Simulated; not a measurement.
## YZn: from pressures at one cell to lattice constants

```yaml
crystal:
  lattice:
    - [3.56237, 0.00000, 0.00000]
    - [0.00000, 3.56237, 0.00000]
    - [0.00000, 0.00000, 3.56237]
  atoms:
    - { symbol: Y, position: [0.00000, 0.00000, 0.00000] }
    - { symbol: Zn, position: [0.50000, 0.50000, 0.50000] }
```

Structure from Materials Project entry mp-2516 (possibly hypothetical), not relaxed further.

Spin polarisation is left out, and whether a magnetic state lies lower isn't shown here.

All-electron LAPW, scalar-relativistic.

Numerical set-up: a Γ-centred 10×10×10 k mesh, Fermi–Dirac smearing of 0.05 eV, basis error target 0.5 meV/atom, no spin polarisation.

With PBEsol, a Birch–Murnaghan fit over five volumes gives V0 = 21.83 Å³/atom, B0 = 66.2 GPa and B0′ = 3.88. At the listed cell (22.60 Å³/atom) the functionals give these pressures:

```json
{"functional": "PBEsol", "P (GPa)": "-2.16"}
{"functional": "LDA", "P (GPa)": "-4.66"}
{"functional": "r²SCAN", "P (GPa)": "0.17"}
{"functional": "PBE", "P (GPa)": "0.88"}
```

Problem. Taking the stiffness at this cell, B = B0 + B0′P = 57.9 GPa, to hold for all functionals, estimate each one's zero-pressure volume for this shape.

Solution. Murnaghan's form from the cell, V0 = V (1 − B0′P/B)^(−1/B0′), gives LDA 21.07, r²SCAN 22.67, PBE 22.96 Å³/atom, against 21.83 for PBEsol; in length, LDA -1.2 %, r²SCAN +1.3 %, PBE +1.7 % from PBEsol. Each functional's own stiffness differs, by 20 to 30 % at times, and the shifts of volume are uncertain by as much.

Problem. A second PBE run at V/V(cell) = 1.04 gives -1.44 GPa. Use both PBE points to improve its estimate.

Solution. The mean modulus over that step is −ΔP/Δln V = 59 GPa. A Murnaghan curve with the same B0′ through both points has B0 = 60 GPa and V0 = 22.93 Å³/atom, which replaces the first estimate of 22.96.

Timing: 9 timed runs behind this (inputs of 2 atoms) took 13 to 42 s of wall time each (median 29 s), on one thread of Arm Neoverse N1 (where recorded). Launch command: `dft run input.yaml --threads 1 --pin off --max-ram 2048MiB --backend cpu --events-out ev --progress --plain --runs-dir out`. Some hosts were shared with other jobs. The program was a development build.
